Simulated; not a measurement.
An input (plane waves, PAW) for TaS₂ that has something wrong with it:

```yaml
crystal:
  lattice:
    - [3.381693607386, 0.0, 0.0]
    - [-1.690846803693, 2.928632571812, 0.0]
    - [0.0, 0.0, 6.1904801332]
  atoms:
    - { symbol: Ta, position: [0.0, 0.0, 0.0], spin: 2.0 }
    - { symbol: S, position: [0.3333333333333, 0.6666666666667, 0.2445698221] }
    - { symbol: S, position: [0.6666666666667, 0.3333333333333, 0.7554301779] }
basis:
  ecutwfc: 500
  ecutrho_ratio: 4
kpoints:
  mp_grid: { grid: [12, 12, 6] }
hamiltonian:
  xc: r2scan
scf:
  occupations: { method: gaussian, width: 0.05 }
  max_iter: 60
output:
  forces: true
  stress: true
```

Launched as:
```sh
dft run input.yaml --threads 4 --pin off --max-ram 7168MiB --backend cpu --events-out ev --progress --plain --runs-dir out
```

Question: What is wrong with it?

Answer: A moment without spin polarisation. Against the sound input: magnetization: {"spin_polarized": true} → null; crystal.atoms[0].spin: 2.0 (the cap on iterations is only a precaution).

What the program printed:

```
Error: inconsistent input (magnetization.spin_polarized): false but per-atom `spin:`, `per_species`, `initial_magnetization`, `magnetic_field`, or `spin_locking` is set
```

The input was refused before any iteration. It ran for 0.02 s on 4 threads of Arm Neoverse V2 (shared host), peak memory 0.03 GiB. The run before the change (r²SCAN, 500 eV, 12×12×6 mesh) gave:

```tsv
run	P (GPa)	gap on the mesh (eV)	cell moment (μB)	largest force component (eV/Å)
sound	0.0	metal	0.00	0.000
```

The chain of runs began from a cell as deposited in COD, expanded in volume. The relaxation kept the space group but changed the cell's proportions, one axis by 3 % at equal volume, so the results may not describe the measured structure.

Of that run: The structure is built of weakly bound layers, and this functional has no dispersion term, so their spacing and all that hangs on it (volume, the soft elastic constants, low modes, dielectric constants) are poorly given.
